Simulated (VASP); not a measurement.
TiOs, 2 atoms in the cell. The structure is cubic, space group Pm-3m (No. 221). Conventional cell: a = 3.081 Å, b = 3.081 Å, c = 3.081 Å, α = 90.00°, β = 90.00°, γ = 90.00°. Ti (site symmetry m-3m) has 8 Os at 2.67 Å as nearest neighbours. Os (site symmetry m-3m) is surrounded by 8 Ti at 2.67 Å. 

| Item | Value |
| --- | --- |
| Program | VASP 6.6.1 |
| Task | single point |
| Functional | PBE |
| Potentials or basis | VASP PAW PBE potentials, release 64 (Ti_sv, Os) |
| Cutoff | 520 eV |
| k mesh | 11 × 11 × 11 |
| Occupations | fermi-dirac, width 0.1 eV |
| Spin | no spin polarisation |
| Dipole correction | no |
| Further INCAR settings | ALGO = Normal; EDIFF = 1e-07; NBANDS = 17 |

Potentials or basis: VASP PAW PBE potentials, release 64 (Ti_sv, Os).

The run is started by

```bash
$ cat potpaw_PBE.64/Ti_sv/POTCAR potpaw_PBE.64/Os/POTCAR > POTCAR
$ mpirun -np 1 vasp_std > vasp.out
```

Hardware: 1 thread of Intel(R) Xeon(R) Platinum 8375C CPU @ 2.90GHz (Ice Lake), with other jobs on the host.

Problem. Estimate the wall time of this run.

Solution. Run time: 16 s on 1 thread of Intel(R) Xeon(R) Platinum 8375C CPU @ 2.90GHz (Ice Lake) (shared host), peak memory 0.16 GiB. Counts: scf iterations 15, k points 56.
